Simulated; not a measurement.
Crystal: AgI.

```
CELL_PARAMETERS angstrom
0.00000 3.08450 3.08450
3.08450 0.00000 3.08450
3.08450 3.08450 0.00000
ATOMIC_POSITIONS crystal
I 0.50000 0.50000 0.50000
Ag 0.00000 0.00000 0.00000
```

Measurements of this composition are mostly on another form, of space group No. 229.

| Quantity | Value |
| --- | --- |
| Program | unnamed code |
| Task | relaxation of cell and atoms |
| Functional | PBEsol |
| Potentials or basis | all-electron LAPW, scalar-relativistic |
| Basis error allowed | 0.001 eV/atom |
| k mesh | 8 × 8 × 8 |
| Occupations | fermi-dirac, width 0.05 eV |
| Spin | no spin polarisation |

At the start: volume 29.35 Å³/atom.

Question: Where does the relaxation end?

Answer: Over 5 steps the energy falls by 29.0 meV/atom and the volume is 26.81 Å³/atom (-8.7 %); space group Fm-3m (No. 225, to 0.05 Å).

Step by step:
```csv
step,energy change (eV),largest force (eV/Å),volume (Å³)
1,0.0000,0.0000,58.69
2,-0.0577,0.0000,53.31
3,-0.0580,0.0000,53.68
4,-0.0580,0.0000,53.61
5,-0.0580,0.0000,53.61
```

Final structure:
```
CELL_PARAMETERS angstrom
0.00000 2.99283 2.99283
2.99283 0.00000 2.99283
2.99283 2.99283 0.00000
ATOMIC_POSITIONS crystal
I 0.50000 0.50000 0.50000
Ag 0.00000 0.00000 0.00000
```

Run time: the PBEsol cell relaxation behind this (2 atoms in its input) took 24 s on one thread of Arm Neoverse V1, with a peak memory of 0.32 GiB. Launch command: `dft run input.yaml --threads 1 --pin off --max-ram 3072MiB --backend cpu --events-out ev --progress --plain --runs-dir out`. The host was shared, and the program was a development build.
